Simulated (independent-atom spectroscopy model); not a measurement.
CsICl₂: calculated X-ray and electron spectroscopy data

Density 3.773 g/cm³ (from a DFT-relaxed cell); formula mass 331 g/mol; mass fractions Cs 40.2 %, I 38.4 %, Cl 21.4 %.

**Microprobe k-ratios.** k-ratios are calculated against notional pure-element standards by Monte Carlo with 8000 tracks; absorption is included, secondary fluorescence is not, and H to Be give no line.

Beam 20 keV at normal incidence, take-off angle 40°.

```
 line  mass share (%)  k-ratio  k / mass fraction  escaping fraction  mean depth (nm)
Cs Lα            40.2    0.374               0.93               0.86              680
 I Lα            38.4    0.354               0.92               0.83              690
Cl Kα            21.4    0.191               0.89               0.70              740
```

**Electron backscattering and penetration.** Simulated by single-scattering Monte Carlo in a thick homogeneous target (6000 tracks per energy, so values carry statistical noise): Dirac partial-wave elastic cross sections of free atoms and continuous slowing down by the Joy-Luo formula, without straggling or secondary electrons. Tracks are followed down to 3 % of the beam energy or 100 eV, whichever is larger.

Beam tilt 70° from the normal.

```tsv
beam (keV)	backscatter coefficient	mean exit energy / beam energy	depth holding 99 % of tracks (nm)	median deposition depth (nm)	radius holding 90 % of exits (nm)
7	0.62	0.81	420	96	240
15	0.62	0.84	1400	350	770
20	0.63	0.83	2200	560	1300
```

Two timed runs behind this (inputs of 4 atoms) took 1.1 s of wall time each, on one thread of Intel Xeon at 2.6 GHz (Ice Lake). The hosts were shared with other jobs.
